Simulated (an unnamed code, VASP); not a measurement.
One calculation of GaP, two programs

```
CELL_PARAMETERS angstrom
0.00000 2.72525 2.72525
2.72525 0.00000 2.72525
2.72525 2.72525 0.00000
ATOMIC_POSITIONS crystal
Ga 0.00000 0.00000 0.00000
P 0.75000 0.75000 0.75000
```

Alike in both runs: task relaxation of cell and atoms; functional PBE; k mesh 8 × 8 × 8; occupations fermi-dirac, width 0.05 eV; no spin polarisation.

|  | VASP | unnamed code |
| --- | --- | --- |
| version | VASP 6.6.1 | unnamed code |
| potentials or method | VASP PAW PBE potentials, release 64 (Ga, P) | unnamed-code PAW |
| plane-wave cutoff (eV) | 580 | 420 |
| valence electrons in the cell | 8 | 18 |

|  | VASP | unnamed code | unnamed code less VASP |
| --- | --- | --- | --- |
| gap on the k mesh at the Fermi level, each at its own relaxed structure (eV) | 1.52 | 1.58 | +0.066 |
| relaxed volume (Å³/atom) | 21.18 | 20.85 | -0.326 |
| relaxed cell length with the largest relative difference (Å) | 3.913 | 3.893 | -0.0202 |
| energy change over the relaxation (meV/atom) | -11 | -5 | +6.4 |

The two sets of potentials don't hold the same shells in valence.

Caveats: the plane-wave basis is chosen anew once the cell has moved, so the energies of steps on either side of that aren't comparable (unnamed code). A k mesh can miss the band edges. Zero-point motion and thermal expansion aren't in these numbers. PBE usually gives volumes a little too large and moduli too small.

Time and hardware:

- unnamed code: 18 s of wall time on 2 threads of an Intel Xeon at 2.5 GHz (Skylake/Cascade Lake), started by `dft run input.yaml --threads 2 --pin off --max-ram 5632MiB --backend cpu --events-out ev --progress --plain --runs-dir out`.

Each run was timed once on a shared host, so it is rough. The unnamed code's time covers its whole relaxation, of 4 steps. The unnamed code was a development build.
